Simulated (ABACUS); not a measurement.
The system is SnP.

```
Sn P
1.0
     0.00000    2.77934    2.77934
     2.77934    0.00000    2.77934
     2.77934    2.77934    0.00000
Sn P
1 1
Cartesian
  2.7793 2.7793 2.7793
  0.0000 0.0000 0.0000
```

The cell comes from a database or a generator and needn't be the stable form of this composition.

```yaml
Program: ABACUS 3.10.1
Task: single point
Functional: PBE
Potentials_or_basis: PseudoDojo NC SR 0.4.1 PBE standard
Cutoff: 1361 eV
Density_cutoff: 5442 eV
Basis: DZP LCAO (the cutoffs set its grid)
k_mesh: 8 × 8 × 8
Occupations: fermi-dirac, width 0.05 eV
Spin: no spin polarisation
```

On this cell: pressure 2.6 GPa; largest force zero by symmetry; band gap on the k mesh none (metal or under the smearing width).

The same run follows on a disturbed copy (atoms moved at random, drawn with an rms of 0.05 Å):

```
CELL_PARAMETERS angstrom
0.00000 2.77934 2.77934
2.77934 0.00000 2.77934
2.77934 2.77934 0.00000
ATOMIC_POSITIONS crystal
Sn 0.50049 0.49695 0.49559
P 0.98547 0.02026 0.00592
```

Question: What changes?

Answer: The energy (extrapolated to zero smearing) moves by +4.8 meV/atom; pressure 2.9 GPa; largest force 0.206 eV/Å; band gap on the k mesh none (metal or under the smearing width).

Forces on the atoms (eV/Å):
```
Sn   0.200 -0.025  0.044
P   -0.200  0.025 -0.044
```

Stress tensor (GPa, compression positive):
```
 3.71 -0.03  0.05
-0.03  2.46 -0.01
 0.05 -0.01  2.51
```

Caveats: the atomic orbitals were generated for these runs and aren't a published set; the basis of atomic orbitals isn't converged, which shifts pressures, moduli and gaps.

Time and hardware: of two timed runs behind this (PBE single point; inputs of 2 atoms), the shorter took 3.6 s of wall time and the longer 7.2 s, on 4 MPI ranks of AMD EPYC 7B13 (Zen 3). Launch command: `OMP_NUM_THREADS=1 mpirun -np 4 abacus > log`. The hosts were shared, so the times are rough.
